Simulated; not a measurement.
# CuO (Tenorite) (C2/c): a series of runs

The runs below take CuO (Tenorite) through relaxation of cell and atoms, with r2SCAN+D4, r2SCAN+rVV10.

Program: an electronic-structure code. These are calculated values, not measurements. Logs are shortened: lines on timing, memory, paths and dates and some standing lists are left out, and cuts for length are marked.

### 1 Starting point

It takes space group C2/c (No. 15, monoclinic). The conventional cell has a = 4.684 Å, b = 3.423 Å, c = 5.129 Å, α = 90.00°, β = 99.54°, γ = 90.00°. Around Cu (site symmetry -1) lie 4 O at 1.95 to 1.96 Å. O (site symmetry 2) has 4 Cu at 1.95 to 1.96 Å as nearest neighbours.

### 2 Relaxation of cell and atoms, r2SCAN+D4

Contents of input.yaml:

```yaml
crystal:
  lattice:
    - [2.34185, -1.7113, 0.0]
    - [2.34185, 1.7113, 0.0]
    - [-0.8500274268, 0.0, 5.0578693947]
  atoms:
    - { symbol: Cu, position: [0.5, 0.0, 0.5] }
    - { symbol: Cu, position: [0.0, 0.5, 0.0] }
    - { symbol: O, position: [0.4184, 0.5816, 0.75] }
    - { symbol: O, position: [0.5816, 0.4184, 0.25] }
hamiltonian:
  xc: r2scan
  pseudopotentials: { kind: paw }
  dispersion: d4
kpoints:
  mp_grid: { grid: [10, 10, 5] }
scf:
  occupations: { method: fermi_dirac, width: 0.05 }
output:
  forces: true
  stress: true
  eigenvalues: true
  write_density: true
  write_potential: true
  elf: true
  volumetric_format: npy
relax:
  f_tol: 0.01
  max_steps: 40
  cell: { stress_tol: 0.05 }
```

Potentials or basis: built-in PAW.

Launch:

```
$ dft run input.yaml --threads 2 --pin off --max-ram 5632MiB --backend cpu --events-out ev --progress --plain --runs-dir out
```

Log:

```text
Warning: RAYON_NUM_THREADS=2 ignored (pool sized by the plan → 2); use --threads N
Engine: dft, aarch64-unknown-linux-gnu
Pseudopotentials: kind: paw
Pseudopotential: Cu, paw, valence charge 19, recommended cutoff 500 eV (meta_gga), Cu.paw
Pseudopotential: O, paw, valence charge 6, recommended cutoff 500 eV (meta_gga), O.paw
Functional definition: r2SCAN
  parameter k0 = 0.174
  parameter k1 = 0.065
  parameter a1 = 4.9479
  exchange = r2scan_x(k0 = k0, k1 = k1, a1 = a1)
  correlation = r2scan_c
Crystal: 4 atoms, lattice volume = 40.540 Å³
Basis set: ecut = 500 eV, 1031 PW (Γ), exchange–correlation on 96×96×160 points (64 copies of the dense FFT grid, shifted against one another)
Bands: 30, of which v1, the nominal top of the filled ones, is band 25 counted from 1 (24 counted from 0)
Symmetry: 4 space group operations
Space group: C2/c (ITA 15), of the structure as read, at distance tolerance 3.4e-5 Å
k-points: 141 of 500
Non-local potential: Cu, projectors of the file, l = 0: 3, l = 1: 2, l = 2: 3, l = 3: 1
Non-local potential: O, projectors of the file, l = 0: 2, l = 1: 2, l = 2: 1
PAW form: soft (Blöchl's): semilocal exchange-correlation on the pseudo side does not see the compensation charge
PAW frozen core: Cu, regenerated for the run's functional (the file was generated under x = pbe(κ = 0.804, μ = 0.2195149727645171), c = pbe(β = 0.06672455060314922))
PAW frozen core: O, regenerated for the run's functional (the file was generated under x = pbe(κ = 0.804, μ = 0.2195149727645171), c = pbe(β = 0.06672455060314922))
PAW one-centre angular grid: Cu, 590 points (default); XC on 160 Gauss nodes
PAW one-centre angular grid: O, 302 points (default); XC on 160 Gauss nodes
Initial density: superposition of atomic densities (neutral atoms: chi_scale 0, normalization atom), corrected by the library's trained network
Initial wavefunctions: pseudopotential atomic-orbital guess
Functional: x = r2scan, c = r2scan; τ floored in thin density (d = 2e-4 eV/Å³)
SCF iter   1: F=—  HF=-14397.653541 eV  |F-HF|=—  |Δ(HF+E_count)|=         —  Δρ=2.45e-2  dr2=1.24e-1  dr2_τ=8.20e-2  ethr=1.77e-3  ⟨swp⟩=5.6  Hψ=14603  notcnv=0
preconditioner: auto → Kerker (q_TF=auto, 2.825 Å⁻¹)  [metal: Δε(μ)=0.014 eV  Ē_g=12.082 eV  σ=0.050 eV  W_gap=0.07  n_scr=20 (ndim 8)  ℏωp=34.0 eV  f_vac=0.000  D(μ)=2.28/eV (n_scr^D=22)]
SCF iter   2: F=—  HF=-14397.669330 eV  |F-HF|=—  |Δ(HF+E_count)|=   1.58e-2  Δρ=9.17e-3  dr2=2.85e-2  dr2_τ=2.22e-3  ethr=2.49e-4  ⟨swp⟩=2.3  Hψ=8329  notcnv=0
SCF iter   3: F=—  HF=-14397.661706 eV  |F-HF|=—  |Δ(HF+E_count)|=   7.62e-3  Δρ=7.99e-3  dr2=1.48e-2  dr2_τ=8.12e-4  ethr=5.70e-5  ⟨swp⟩=2.2  Hψ=7156  notcnv=0
SCF iter   4: F=—  HF=-14397.659907 eV  |F-HF|=—  |Δ(HF+E_count)|=   1.80e-3  Δρ=3.58e-3  dr2=3.61e-3  dr2_τ=1.11e-4  ethr=2.95e-5  ⟨swp⟩=1.0  Hψ=4246  notcnv=0
SCF iter   5: F=—  HF=-14397.659229 eV  |F-HF|=—  |Δ(HF+E_count)|=   6.78e-4  Δρ=8.36e-4  dr2=3.03e-4  dr2_τ=1.31e-5  ethr=7.22e-6  ⟨swp⟩=2.8  Hψ=6693  notcnv=0
SCF iter   6: F=—  HF=-14397.659259 eV  |F-HF|=—  |Δ(HF+E_count)|=   2.99e-5  Δρ=2.35e-4  dr2=2.83e-5  dr2_τ=7.55e-7  ethr=6.06e-7  ⟨swp⟩=2.7  Hψ=7044  notcnv=0
SCF iter   7: F=—  HF=-14397.659255 eV  |F-HF|=—  |Δ(HF+E_count)|=   3.81e-6  Δρ=1.01e-4  dr2=2.95e-6  dr2_τ=1.32e-7  ethr=5.65e-8  ⟨swp⟩=2.2  Hψ=6231  notcnv=0
SCF iter   8: F=—  HF=-14397.659255 eV  |F-HF|=—  |Δ(HF+E_count)|=   2.58e-7  Δρ=2.57e-5  dr2=2.72e-7  dr2_τ=6.58e-9  ethr=5.91e-9  ⟨swp⟩=1.0  Hψ=4231  notcnv=0
SCF iter   9: F=-14397.659255 eV  HF=-14397.659255 eV  |F-HF|=6.15e-10  |Δ(HF+E_count)|=   1.27e-8  Δρ=6.89e-6  dr2=1.16e-8  dr2_τ=6.53e-10  ethr=2.00e-10  ⟨swp⟩=7.1  Hψ=24570  notcnv=0
SCF 1 converged in 9 iterations: F = -14397.659255 eV  dr2 = 1.16e-8
relax step   1: F+E_penalty+E_count = -14397.65925514 eV  Δ(F+E_penalty+E_count) = +0.000e0 eV  max|allowed force component| = 2.844e-1 eV/Å  Δτ_max = 0.0000 Å  P = -2.883 GPa  Ω = 40.540 Å³  (9 SCF iters, dr2 threshold 1.00e-7 eV, accepted)
Crystal: 4 atoms, lattice volume = 40.490 Å³
Basis set: ecut = 500 eV, 1039 PW (Γ), exchange–correlation on 96×96×160 points (64 copies of the dense FFT grid, shifted against one another)
Initial density: handed on by an earlier stage of this run
Initial wavefunctions: those handed on with the density
iter 1 solved again at ethr=2.30e-6 eV; its pass at ethr=3.10e-3 eV (dr2=1.15e-3 eV) is discarded
SCF iter   1: F=—  HF=-14397.666940 eV  |F-HF|=—  |Δ(HF+E_count)|=         —  Δρ=2.70e-3  dr2=1.16e-3  dr2_τ=1.83e-2  ethr=2.30e-6  ⟨swp⟩=1.1  Hψ=18978  notcnv=0
preconditioner: auto → Kerker (q_TF=auto, 2.826 Å⁻¹)  [metal: Δε(μ)=0.010 eV  Ē_g=12.001 eV  σ=0.050 eV  W_gap=0.05  n_scr=20 (ndim 8)  ℏωp=34.0 eV  f_vac=0.002  D(μ)=2.27/eV (n_scr^D=20)]
SCF iter   2: F=—  HF=-14397.672240 eV  |F-HF|=—  |Δ(HF+E_count)|=   5.30e-3  Δρ=1.04e-3  dr2=1.30e-4  dr2_τ=2.60e-5  ethr=2.30e-6  ⟨swp⟩=2.0  Hψ=7332  notcnv=0
SCF iter   3: F=—  HF=-14397.672258 eV  |F-HF|=—  |Δ(HF+E_count)|=   1.85e-5  Δρ=7.58e-4  dr2=1.04e-4  dr2_τ=6.14e-6  ethr=2.59e-7  ⟨swp⟩=2.1  Hψ=6680  notcnv=0
SCF iter   4: F=—  HF=-14397.672260 eV  |F-HF|=—  |Δ(HF+E_count)|=   1.77e-6  Δρ=2.22e-4  dr2=1.24e-5  dr2_τ=9.86e-7  ethr=2.07e-7  ⟨swp⟩=2.0  Hψ=5672  notcnv=0
SCF iter   5: F=—  HF=-14397.672267 eV  |F-HF|=—  |Δ(HF+E_count)|=   6.74e-6  Δρ=7.57e-5  dr2=2.31e-6  dr2_τ=8.84e-8  ethr=2.48e-8  ⟨swp⟩=2.6  Hψ=6535  notcnv=0
SCF iter   6: F=-14397.672267 eV  HF=-14397.672267 eV  |F-HF|=3.97e-8  |Δ(HF+E_count)|=   6.85e-7  Δρ=2.40e-5  dr2=2.22e-7  dr2_τ=1.83e-8  ethr=8.00e-10  ⟨swp⟩=5.9  Hψ=27053  notcnv=0
[... 121 lines left out ...]
iter 1 solved again at ethr=1.47e-6 eV; its pass at ethr=3.10e-3 eV (dr2=7.35e-4 eV) is discarded
SCF iter   1: F=—  HF=-14397.730282 eV  |F-HF|=—  |Δ(HF+E_count)|=         —  Δρ=2.59e-3  dr2=8.30e-4  dr2_τ=3.16e-2  ethr=1.47e-6  ⟨swp⟩=2.0  Hψ=23690  notcnv=0
preconditioner: auto → LDOS  [metal: Δε(μ)=0.003 eV  Ē_g=12.118 eV  σ=0.050 eV  W_gap=0.02  n_scr=16 (ndim 8)  ℏωp=33.2 eV  f_vac=0.044  D(μ)=2.56/eV (n_scr^D=28)  β→1.0]
[... 12 lines left out ...]
SCF iter   3: F=—  HF=-14397.748630 eV  |F-HF|=—  |Δ(HF+E_count)|=   2.53e-6  Δρ=3.29e-5  dr2=2.55e-7  dr2_τ=3.51e-8  ethr=1.38e-8  ⟨swp⟩=2.0  Hψ=6462  notcnv=0
SCF iter   4: F=—  HF=-14397.748630 eV  |F-HF|=—  |Δ(HF+E_count)|=   2.71e-8  Δρ=1.02e-5  dr2=3.53e-8  dr2_τ=1.22e-9  ethr=5.09e-10  ⟨swp⟩=2.3  Hψ=6586  notcnv=0
SCF iter   5: F=—  HF=-14397.748630 eV  |F-HF|=—  |Δ(HF+E_count)|=  9.90e-10  Δρ=1.02e-5  dr2=2.75e-8  dr2_τ=2.71e-10  ethr=1.78e-11  ⟨swp⟩=7.0  Hψ=26262  notcnv=0
SCF iter   6: F=-14397.748630 eV  HF=-14397.748630 eV  |F-HF|=2.18e-9  |Δ(HF+E_count)|=   5.97e-9  Δρ=2.82e-6  dr2=2.86e-9  dr2_τ=9.25e-11  ethr=1.78e-11  ⟨swp⟩=5.9  Hψ=26182  notcnv=0
SCF 13 converged in 6 iterations: F = -14397.748630 eV  dr2 = 2.86e-9
relax step  13: F+E_penalty+E_count = -14397.74863038 eV  Δ(F+E_penalty+E_count) = -3.200e-5 eV  max|allowed force component| = 3.311e-4 eV/Å  Δτ_max = 0.0037 Å  P = -0.001 GPa  Ω = 42.532 Å³  energy of the carried Pulay correction = -9.933e-5 eV  (6 SCF iters, dr2 threshold 8.90e-9 eV, accepted)
iter 1 solved again at ethr=5.71e-8 eV; its pass at ethr=3.10e-3 eV (dr2=2.86e-5 eV) is discarded
SCF iter   1: F=—  HF=-14397.748787 eV  |F-HF|=—  |Δ(HF+E_count)|=         —  Δρ=3.00e-4  dr2=1.46e-6  dr2_τ=4.47e-6  ethr=5.71e-8  ⟨swp⟩=3.0  Hψ=26053  notcnv=0
SCF iter   2: F=—  HF=-14397.748873 eV  |F-HF|=—  |Δ(HF+E_count)|=   8.58e-5  Δρ=6.32e-5  dr2=1.05e-6  dr2_τ=1.30e-8  ethr=2.92e-9  ⟨swp⟩=2.0  Hψ=6644  notcnv=0
SCF iter   3: F=—  HF=-14397.748873 eV  |F-HF|=—  |Δ(HF+E_count)|=   2.14e-7  Δρ=2.41e-5  dr2=1.59e-7  dr2_τ=9.65e-9  ethr=2.11e-9  ⟨swp⟩=2.1  Hψ=6352  notcnv=0
SCF iter   4: F=—  HF=-14397.748873 eV  |F-HF|=—  |Δ(HF+E_count)|=   2.26e-9  Δρ=2.45e-5  dr2=1.61e-7  dr2_τ=2.71e-9  ethr=3.19e-10  ⟨swp⟩=2.0  Hψ=7689  notcnv=0
SCF iter   5: F=—  HF=-14397.748873 eV  |F-HF|=—  |Δ(HF+E_count)|=   2.66e-8  Δρ=1.16e-5  dr2=3.83e-8  dr2_τ=6.23e-10  ethr=3.19e-10  ⟨swp⟩=1.0  Hψ=4235  notcnv=0
SCF iter   6: F=—  HF=-14397.748873 eV  |F-HF|=—  |Δ(HF+E_count)|=   6.86e-9  Δρ=2.28e-6  dr2=1.42e-9  dr2_τ=2.13e-11  ethr=7.66e-11  ⟨swp⟩=2.0  Hψ=5100  notcnv=0
SCF iter   7: F=-14397.748873 eV  HF=-14397.748873 eV  |F-HF|=2.18e-11  |Δ(HF+E_count)|=  2.66e-10  Δρ=3.51e-7  dr2=3.24e-11  dr2_τ=5.36e-13  ethr=1.00e-12  ⟨swp⟩=4.9  Hψ=21091  notcnv=0
SCF 14 converged in 7 iterations: F = -14397.748873 eV  dr2 = 3.24e-11
relax step  14: F+E_penalty+E_count = -14397.74887281 eV  Δ(F+E_penalty+E_count) = -2.424e-4 eV  max|allowed force component| = 3.156e-4 eV/Å  Δτ_max = 0.0000 Å  P = +0.001 GPa  Ω = 42.532 Å³  stress off target by 2.33e-2 GPa  SCF on the basis re-selected at this cell (its energy is not comparable with the rows above)  (7 SCF iters)
basis re-selected at this cell: Δ(F+E_penalty+E_count) = -2.424e-4 eV, ΔP = +0.002 GPa vs the last step (what re-selecting the basis moved, of the pressure what is left beyond the Pulay correction that the steps carried, after the strain that the cell walked since its last selection, with what the two solves' SCF thresholds leave and, on support functions, any second-order correction that the steps lacked; it is no measure of the basis error at this ecutwfc). This SCF's stress stands 2.33e-2 GPa from its target on what of the cell is left free (relax.cell.stress_tol is 5.00e-2 GPa) and its largest allowed force component is 3.16e-4 eV/Å (relax.f_tol is 1.00e-2 eV/Å): within both
SCF converged after 7 iterations
Free energy (F): -14397.748873 eV
Harris-Foulkes:  -14397.748873 eV  (|F-HF|=2.18e-11)
Internal energy: -14397.728021 eV  (E = F + TS)
E sigma→0 (E₀):  -14397.738447 eV
Entropy (-TS):   -0.020851 eV (-5.213 meV/atom)
Fermi energy:    11.446485 eV
--- Per-component energies (eV) ---
  E_band       = -961.644627
  E_kinetic    = 944.690572
  E_local      = -10022.482114  (includes V_loc(G=0)·N_el)
  E_nonlocal   = 885.354425
  E_hartree    = 4350.782044
  E_xc         = -311.971529
  E_vxc        = -456.121479  (∫ρ·V_xc dr)
  E_paw        = -3670.689200  (= ΣΔE_a)
  E_vpaw       = -1045.154687  (= ΣTr[D̂ρ^β])
  E_aug_tail   = 0.002330  (compensation charges beyond the density's cutoff)
  E_vtau       = 30.502903  (kinetic-family band-sum trace: ∫τ·v_τ [+ j·A + Jᵃ·Aᵃ] dr)
  E_ewald      = -6572.289605
  E_disp       = -0.458847  (pairwise vdW)
  E_core_change = -0.666098  (= ΣΔE_core)
  E_smearing   = -0.020851  (= −TS)
  E_closure    = -0.000000  (closes the sum)
  Σ components = -14397.748873   (vs F -14397.748873, Δ=0.00e0)
--- Forces (eV/Å), atoms counted from 1 ---
  atom   1  Cu    -0.00000000     0.00000000    -0.00000000
  atom   2  Cu     0.00000000     0.00000000    -0.00000000
  atom   3  O      0.00000000     0.00031565    -0.00000000
  atom   4  O     -0.00000000    -0.00031565     0.00000000
  max |Σ_I F_I| component: 6.56e-28 eV/Å
--- Stress (GPa, compression-positive) ---
       -0.014022      -0.000000      -0.005210
       -0.000000       0.023251      -0.000000
       -0.005208      -0.000000      -0.004929
  P = ⅓ Tr σ = 0.0014 GPa (0.014 kbar)
--- Band table (eV; the first three rows and the last of 141) ---
  k-point 0: bands = ["-105.3384", "-105.3380", "-61.2719", "-61.2719", "-61.2425", "-61.2356", "-60.9611", "-60.9610", "-9.9096", "-8.5649", "2.6599", "5.5340", "5.5437", "7.3415", "7.5919", "7.5938", "7.7826", "8.0351", "8.4953", "8.7514", "8.7519", "8.7562", "8.8427", "9.1753", "12.1378", "12.1506", "13.2131", "18.0226", "19.3095", "25.5200"]
  k-point 1: bands = ["-105.3384", "-105.3380", "-61.2719", "-61.2719", "-61.2418", "-61.2363", "-60.9611", "-60.9610", "-9.8009", "-8.7189", "3.0609", "5.5541", "5.5622", "7.0522", "7.3887", "7.3894", "7.5565", "7.7832", "8.6585", "8.7601", "8.8339", "9.0723", "9.0777", "9.0858", "11.9646", "11.9761", "13.7207", "17.0666", "20.6035", "25.6409"]
  k-point 2: bands = ["-105.3383", "-105.3381", "-61.2719", "-61.2719", "-61.2401", "-61.2380", "-60.9611", "-60.9611", "-9.5004", "-9.0906", "4.1440", "5.5908", "5.5940", "5.6224", "7.1515", "7.1516", "7.6408", "7.7523", "8.7545", "8.7828", "8.8110", "8.8963", "9.5574", "9.5608", "11.6277", "11.6334", "14.7590", "15.8849", "22.6698", "24.8539"]
  k-point 140: bands = ["-105.3368", "-105.3368", "-61.2862", "-61.2851", "-61.2363", "-61.2363", "-60.9723", "-60.9718", "-8.5459", "-8.4067", "4.7705", "4.7905", "5.4141", "5.4265", "5.4455", "5.5786", "8.0674", "8.3288", "8.7559", "8.7562", "9.1493", "9.1511", "9.8583", "9.8594", "10.6051", "11.4487", "14.9958", "16.3547", "22.7760", "22.8576"]
--- Relaxed structure (12 steps of the walk, 11 accepted, 2 SCFs on fresh bases) ---
  F+E_penalty+E_count = -14397.74887281 eV   max|allowed force component| = 3.156e-4 eV/Å   (the final SCF, on the basis selected at the relaxed cell)
  cell:  # Å, volume = 42.5321 Å³
    - [2.0367544652470295, -2.033398053654738, 0.15974104233806719]
    - [2.0367544652470295, 2.033398053654738, 0.15974104233806719]
    - [-0.3942813707104023, 1.0221178700904531e-17, 5.103901491288682]
  atoms:
    - { symbol: Cu, position: [0.5000000000000001, -4.163336342344337e-17, 0.5000000000000001] }
    - { symbol: Cu, position: [-7.025630077706069e-17, 0.5, 3.469446951953614e-18] }
    - { symbol: O, position: [0.5003520856346206, 0.49964791436537936, 0.7500000000000002] }
    - { symbol: O, position: [0.4996479143653793, 0.5003520856346206, 0.25000000000000006] }
```

Run time: 3.3 min. Hardware: 2 threads of Arm Neoverse V1, shared host; peak memory 0.57 GiB.

What came out:

| Property | Result |
| --- | --- |
| Free energy | -14397.7489 eV |
| Relaxed volume | 10.63 Å³/atom |
| Relaxed cell | a = 2.882 Å, b = 2.882 Å, c = 5.119 Å, α = 89.95°, β = 89.95°, γ = 89.73° |
| Space group after relaxing (to 0.05 Å) | P4_2/mmc (No. 131) |
| Energy gained by relaxing | 22.4 meV/atom |
| Ionic steps | 13 |
| Pressure after relaxing | 0.0 GPa |
| Band gap on the k mesh | none (metal or under the smearing width) |

The path:
```csv
step,energy change (eV),largest force (eV/Å),volume (Å³)
1,0.0000,0.2844,40.54
2,-0.0130,0.2297,40.49
3,-0.0446,0.0549,40.97
4,-0.0554,0.0312,41.29
5,-0.0751,0.0085,42.12
6,-0.0789,0.0036,42.37
7,-0.0792,0.0009,42.34
8,-0.0792,0.0000,42.38
9,-0.0868,0.0003,42.38
10,-0.0885,0.0007,42.48
11,-0.0893,0.0046,42.54
12,-0.0894,0.0003,42.53
13,-0.0896,0.0003,42.53
```

Final structure:
```
CELL_PARAMETERS angstrom
2.03675 -2.03340 0.15974
2.03675 2.03340 0.15974
-0.39428 0.00000 5.10390
ATOMIC_POSITIONS crystal
Cu 0.50000 0.00000 0.50000
Cu 0.00000 0.50000 0.00000
O 0.50035 0.49965 0.75000
O 0.49965 0.50035 0.25000
```

Caveat: the plane-wave basis is chosen anew once the cell has moved, so the energies of steps on either side of that aren't comparable; the run has no spin polarisation; semilocal functionals often make such compounds metallic where correlation or magnetic order opens a gap, which also shifts bond lengths; pairwise dispersion overbinds metals, which lowers pressure and volume; the PAW data sets come from PBE, with cores solved anew for the run's functional, which leaves a small shift of forces and pressure.

### 3 Relaxation of cell and atoms, r2SCAN+rVV10

input.yaml, as its differences from that of step 2:

```diff
@@ -13,3 +13,3 @@
   pseudopotentials: { kind: paw }
-  dispersion: d4
+  dispersion: rvv10
 kpoints:
@@ -22,6 +22,2 @@
   eigenvalues: true
-  write_density: true
-  write_potential: true
-  elf: true
-  volumetric_format: npy
 relax:
```

Potentials or basis: built-in PAW.

Launch:

```
$ dft run input.yaml --threads 2 --pin off --max-ram 5632MiB --backend cpu --events-out ev --progress --plain --runs-dir out
```

Run time: 4 min. Hardware: 2 threads of Arm Neoverse V1, shared host; peak memory 0.6 GiB.

Results (log left out):

```
Free energy                            : -14394.6519 eV
Relaxed volume                         : 10.61 Å³/atom
Relaxed cell                           : a = 2.879 Å, b = 2.879 Å, c = 5.122 Å, α = 90.01°, β = 90.01°, γ = 89.73°
Space group after relaxing (to 0.05 Å) : P4_2/mmc (No. 131)
Energy gained by relaxing              : 21.2 meV/atom
Ionic steps                            : 15
Pressure after relaxing                : 0.0 GPa
Band gap on the k mesh                 : none (metal or under the smearing width)
```

The path:
```csv
step,energy change (eV),largest force (eV/Å),volume (Å³)
1,0.0000,0.2817,40.54
2,-0.0129,0.2261,40.44
3,-0.0422,0.0711,40.77
4,-0.0515,0.0816,41.17
5,-0.0697,0.0061,41.95
6,-0.0725,0.0050,42.06
7,-0.0745,0.0029,42.32
8,-0.0747,0.0011,42.30
9,-0.0747,0.0003,42.34
10,-0.0748,0.0001,42.30
11,-0.0820,0.0004,42.30
12,-0.0839,0.0010,42.41
13,-0.0846,0.0032,42.47
14,-0.0846,0.0001,42.46
15,-0.0849,0.0000,42.46
```

Final structure:
```yaml
crystal:
  lattice:
    - [2.03460, -2.03096, 0.15800]
    - [2.03460, 2.03096, 0.15800]
    - [-0.39726, 0.00000, 5.10680]
  atoms:
    - { symbol: Cu, position: [0.50000, 0.00000, 0.50000] }
    - { symbol: Cu, position: [0.00000, 0.50000, 0.00000] }
    - { symbol: O, position: [0.49996, 0.50004, 0.75000] }
    - { symbol: O, position: [0.50004, 0.49996, 0.25000] }
```

Levels at points of the mesh, in eV from the Fermi level:
| k point | band 21 | band 22 | band 23 | band 24 | band 25 | band 26 | band 27 | band 28 | band 29 | band 30 |
| --- | --- | --- | --- | --- | --- | --- | --- | --- | --- | --- |
| (0.00, 0.00, 0.00) | -2.69 | -2.69 | -2.60 | -2.28 | 0.69 | 0.71 | 1.74 | 6.52 | 7.84 | 14.05 |
| (0.00, -0.50, 0.00) | -2.62 | -2.19 | -1.79 | -1.75 | 0.25 | 0.49 | 3.79 | 6.39 | 7.10 | 11.66 |
| (-0.50, -0.50, 0.00) | -2.68 | -2.68 | -1.58 | -1.39 | -1.39 | 1.24 | 2.22 | 7.43 | 10.48 | 10.58 |

Caveat: the plane-wave basis is chosen anew once the cell has moved, so the energies of steps on either side of that aren't comparable; the run has no spin polarisation; semilocal functionals often make such compounds metallic where correlation or magnetic order opens a gap, which also shifts bond lengths; pairwise dispersion overbinds metals, which lowers pressure and volume; the PAW data sets come from PBE, with cores solved anew for the run's functional, which leaves a small shift of forces and pressure. With open d or f shells a metallic result of r2SCAN can be an artefact of self-interaction; +U or a hybrid may open a gap.
